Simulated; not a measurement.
## Trial structures of LiCl

LiCl was placed in 9 structures, taken from a database of computed structures, borrowed from other compounds or built from prototypes, and relaxed with PBEsol and then r2SCAN+rVV10 in a plane-wave code, symmetry kept. Energies are static, from a final single point; gaps are the least over its mesh and special points. Computed values for non-magnetic cells; some structures come from databases, others from prototypes and may be hypothetical.

```
                         start  ends in  volume (Å³/atom)  energy, r2SCAN+rVV10 (meV/atom)  gap, r2SCAN+rVV10 (eV)     shaken (PBEsol)
             BP type (No. 216)    F-43m             20.09                               23                    6.67  returns (16 atoms)
 database cell Fm-3m (2 atoms)    Fm-3m             16.39                                0                    7.34  returns (16 atoms)
                     CsCl type    Pm-3m             17.20                              306                    5.25       falls 255 meV
           CsCl type (No. 221)    Pm-3m             17.20                              306                    5.25       falls 255 meV
             GeS type (No. 62)    Fm-3m             16.40                                0                    7.34  returns (16 atoms)
                      wurtzite   P6_3mc             20.07                               19                    6.64   returns (8 atoms)
            HgF type (No. 139)   I4/mmm             19.91                               79                    6.23          not tested
database cell P6_3mc (4 atoms)   P6_3mc             20.07                               19                    6.64  returns (16 atoms)
            InSe type (No. 12)     Cmcm             18.39                               66                    6.47        falls 52 meV
```
Energies count from the lowest cell; the last column tells what a randomly displaced small cell does when relaxed without symmetry, which tests only the distortions that fit it.

Of the symmetric cells the lowest is the one started from database cell Fm-3m (2 atoms), which ends in Fm-3m (No. 225), 19 meV an atom below the next (database cell P6_3mc (4 atoms)). With PBEsol some shaken cells land within 15 meV an atom of the lowest symmetric one. Other structures, not tried here, could lie lower.

The start from GeS type (No. 62) relaxes into the same structure as database cell Fm-3m (2 atoms). The start from wurtzite relaxes into the same structure as database cell P6_3mc (4 atoms). The start from CsCl type relaxes into the same structure as CsCl type (No. 221). The falls are PBEsol's, in meV an atom on the shaken cell's own mesh; a cell that falls isn't a minimum, and its place in the table may change once it distorts.

The cells in order of energy (the first three):
- database cell Fm-3m (2 atoms): Fm-3m, 16.39 Å³ an atom. Around Li lie 6 Cl at 2.54 Å; around Cl lie 6 Li at 2.54 Å.
- database cell P6_3mc (4 atoms): P6_3mc, 20.07 Å³ an atom. Li is surrounded by 4 Cl at 2.35–2.36 Å; Cl is surrounded by 4 Li at 2.35–2.36 Å.
- BP type (No. 216): F-43m, 20.09 Å³ an atom. Li has 4 Cl at 2.35 Å; Cl has 4 Li at 2.35 Å.

The lowest symmetric cell:
```
CELL_PARAMETERS angstrom
0.00000 2.54030 2.54030
2.54030 0.00000 2.54030
2.54030 2.54030 0.00000
ATOMIC_POSITIONS crystal
Li 0.00000 0.00000 0.00000
Cl 0.50000 0.50000 0.50000
```

Wall times: r2SCAN+rVV10 single point (9 runs, 2 to 8 atoms), 1.7 to 19 s each on 2 threads; PBEsol relaxation (17 runs, 2 to 16 atoms), 0.83 s to 2.9 min each on 2 threads, plus one NVIDIA H100 GPU for 6 of the runs; r2SCAN+rVV10 relaxation (9 runs, 2 to 8 atoms), 4.1 to 53 s each on 2 threads. They ran on 2 threads of various AMD EPYC, Arm Neoverse and Intel Xeon processors, plus one NVIDIA H100 GPU for 6 of the runs. This isn't a like-for-like benchmark. The hosts were shared, so the times are rough. The program was a development build.
